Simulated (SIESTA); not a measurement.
**LiO under changes of volume**

One of the cells (7.608 Å³/atom); the others are scaled copies at fixed shape and fractional positions:

```xyz
2
Lattice="2.6716 0.0000 0.0000 0.0000 2.6716 0.0000 0.0000 0.0000 2.1319" Properties=species:S:1:pos:R:3 pbc="T T T"
O     1.3358    1.3358    1.0659
Li    0.0000    0.0000    0.0000
```

The cell comes from a database or a generator and needn't be the stable form of this composition.

| Item | Value |
| --- | --- |
| Program | SIESTA 5.4.2 |
| Functional | LDA |
| Potentials or basis | PseudoDojo 0.4 standard (LDA files) |
| Basis | DZP (energy shift 0.003 Ry; two zetas on semicore shells) |
| Grid cutoff | 800 Ry |
| Energy shift | 0.003 Ry |
| k mesh | 10 × 10 × 12 |
| Occupations | fermi-dirac, width 0.05 eV |
| Spin | no spin polarisation |

```tsv
volume (Å³/atom)	energy over the lowest point (meV/atom)	pressure (GPa)
7.152	0.00	-4.6
7.304	5.42	-6.6
7.456	12.67	-8.4
7.608	?	?
7.760	31.83	-11.4
7.912	43.40	-12.8
8.065	56.15	-13.9
```

Question: What does the run at 7.608 Å³/atom give?

Answer: Energy over the lowest point 21.55 meV/atom; pressure -10.0 GPa.

Worked out: A Birch-Murnaghan fit of order 3 (a polynomial in V^(-2/3)) to the other rows has no minimum within the range. It gives 21.54 meV/atom at 7.608 Å³/atom, against the run's 21.55, and -dE/dV = -10.1 GPa, against -10.0.

Energies are extrapolated to zero smearing.

Caveats: the basis of atomic orbitals isn't converged, which shifts pressures, moduli and gaps; an odd number of electrons without spin polarisation forces a metal; a magnetic or distorted state may lie lower.

Timing: 7 timed runs behind this (LDA single point; inputs of 2 atoms) took 52 to 61 s of wall time each (median 58 s), on one thread of Arm Neoverse V1. Launch command of the longest: `siesta LiO.fdf > LiO.out 2>&1`. The hosts were shared with other jobs, which can slow a run.
